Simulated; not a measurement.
## ZnSe: moving Se off its site

ZnSe, F-43m, a = 5.668 Å (as given, not relaxed at this level: -3.4 GPa). The program: LDA, PAW, 420 eV, Γ-centred 8×8×8 mesh on 2 atoms, Gaussian smearing 0.05 eV; no spin polarisation.

```yaml
crystal:
  lattice:
    - [0.00000, 2.83380, 2.83380]
    - [2.83380, 0.00000, 2.83380]
    - [2.83380, 2.83380, 0.00000]
  atoms:
    - { symbol: Zn, position: [0.00000, 0.00000, 0.00000] }
    - { symbol: Se, position: [0.75000, 0.75000, 0.75000] }
```

Atom 2 (Se) moves by x along the unit vector (0.000, -0.707, -0.707), with its periodic images; all else is held. y is the free energy of the cell over the start, F the force along the path summed over the moved atoms. Symmetry makes y even in x.

```tsv
x (Å)	y (meV)	F (eV/Å)
-0.3000	248.8	1.76
-0.1500	59.3	0.80
0.0000	0.0	0.00
0.0375	3.7	-0.19
0.0750	14.6	-0.39
0.1125	33.1	-0.59
0.1875	93.5	-1.02
0.2250	136.2	-1.25
0.2625	?	?
```

Fit y = c2 x² + c4 x⁴ to the energies of the other rows, give the force constant, and predict energy and force of the missing row.

Least squares on the rows shown. y = 2593.1 x² + 1905.5 x⁴. The force constant is 2 c2 = 5.19 eV/Å², for the cell as given, at -3.4 GPa (for all images moving together, not for a lone atom). With two atoms in a cubic cell this is the optical mode at Γ without the LO field: ω = 521.5 √(2 c2/μ) = 199 cm⁻¹ for μ = 35.77 u. The force −dy/dx at the missing row is -1.50 eV/Å (computed -1.50). At x = 0.2625 the fit asked for gives 187.7 meV. The run gave 187.7 meV, the same to the digits shown.

Cost: 9 runs of about 1.5 core-minutes in all, on Arm Neoverse V2 (shared hosts).